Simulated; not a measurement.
## CuO under changes of volume

One of the cells (11.053 Å³/atom); the others are scaled copies at fixed shape and fractional positions:

```
Cu O
1.0
     1.99097   -2.15355    0.00000
     1.99097    2.15355    0.00000
     0.00000    0.00000    5.15593
Cu O
2 2
Direct
  0.50000 0.00000 0.00000
  0.00000 0.50000 0.50000
  0.50000 0.50000 0.25000
  0.50000 0.50000 0.75000
```

Measurements of this composition are mostly on another form, of space group No. 15.

```yaml
Program: an electronic-structure code
Functional: PBEsol
Potentials_or_basis: all-electron LAPW, scalar-relativistic
Cutoff: 439 eV (chosen from the basis error)
Basis_error_allowed: 0.001 eV/atom
k_mesh: 9 × 9 × 5
Occupations: fermi-dirac, width 0.05 eV
Spin: no spin polarisation
```

```csv
volume (Å³/atom),energy over the lowest point (meV/atom),pressure (GPa)
10.390,3.35,4.4
10.611,0.00,0.5
10.832,1.73,-2.9
11.053,?,?
11.274,18.29,-8.8
11.496,32.14,-11.2
11.717,49.16,-13.4
```

**Question.** What does the run at 11.053 Å³/atom give?

**Answer.** Energy over the lowest point 8.00 meV/atom; pressure -6.0 GPa.

Worked out: A Birch-Murnaghan fit of order 3 (a polynomial in V^(-2/3)) to the other rows has its minimum at 10.64 Å³/atom with B0 = V·E''(V) = 175 GPa and B' = 4.8 at fixed shape and positions, which overstates the stiffness. It gives 8.00 meV/atom at 11.053 Å³/atom, against the run's 8.00, and -dE/dV = -6.0 GPa, against -6.0.

Energies are extrapolated to zero smearing.

Caveats: the run has no spin polarisation.

Run times: 7 timed runs behind this (PBEsol single point; inputs of 4 atoms) took 27 to 33 s of wall time each (median 29 s), on 2 threads of Intel Xeon Platinum 8259CL (Skylake/Cascade Lake). Launch command: `dft run input.yaml --threads 2 --pin off --max-ram 8192MiB --backend cpu --events-out ev --progress --plain --runs-dir out`. The hosts were shared with other jobs. The program was a development build.
